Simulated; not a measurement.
Runs of the program on Te2W. Symmetry: Pmn2_1, No. 31, orthorhombic system. Conventional cell: a = 3.496 Å, b = 6.282 Å, c = 14.070 Å, α = 90.00°, β = 90.00°, γ = 90.00°. Around W (site symmetry m) lie 6 Te at 2.71 to 2.82 Å and 2 W at 2.86 Å. Around W (site symmetry m) lie 6 Te at 2.71 to 2.82 Å and 2 W at 2.86 Å. Te (site symmetry m) is surrounded by 3 W at 2.71 to 2.72 Å. Te (site symmetry m) has 3 W at 2.81 Å as nearest neighbours. Te (site symmetry m) has 3 W at 2.71 Å as nearest neighbours. Te (site symmetry m) is surrounded by 3 W at 2.82 Å.

| task | level | cell | points for each segment of the path | pressure (GPa) | V0 of scaled cells (Å³/atom) | B0 (GPa) |
| --- | --- | --- | --- | --- | --- | --- |
| equation of state | revPBE | as given | - | - | (b) | (a) |
| equation of state | BLYP+D3(BJ) | as given | - | - | 25.95 | 103 |
| band structure | BPBE | as given | 10 | 2.5 | - | - |
| relaxation of cell and atoms | LDA | relaxed | - | 0.0 | - | - |

Alike in all rows: potentials or basis built-in PAW; no spin polarisation; k mesh 8 × 5 × 2; cutoff (eV) 420; smearing fermi-dirac 0.05 eV.

**Question.** Fill in the values left out.

**Answer.** (a) 96; (b) 26.74.

Caveats: the potentials were made for another functional, which shifts forces and pressure (some runs); the cell was scaled at fixed shape and fractional positions, which overstates the stiffness of a crystal with free parameters, most of all of layers and chains (some runs); the PAW data sets come from PBE, with cores solved anew for the run's functional, which leaves a small shift of forces and pressure (some runs); this functional lacks dispersion, which binds the layers, so the pressure and a relaxed spacing across them are unreliable (some runs); the plane-wave basis is chosen anew once the cell has moved, so the energies of steps on either side of that aren't comparable (some runs).

Runs at the PBE level aren't shown here.

Wall-clock times with 12 atoms in the input: BPBE band structure, 4.4 min; revPBE equation of state, 5.8 min; LDA cell relaxation, 6.6 min; BLYP+D3(BJ) equation of state, 7.7 min. They ran on 2 threads of Arm Neoverse V1 or Arm Neoverse V2. This isn't a like-for-like benchmark. The hosts were shared, and the program was a development build.
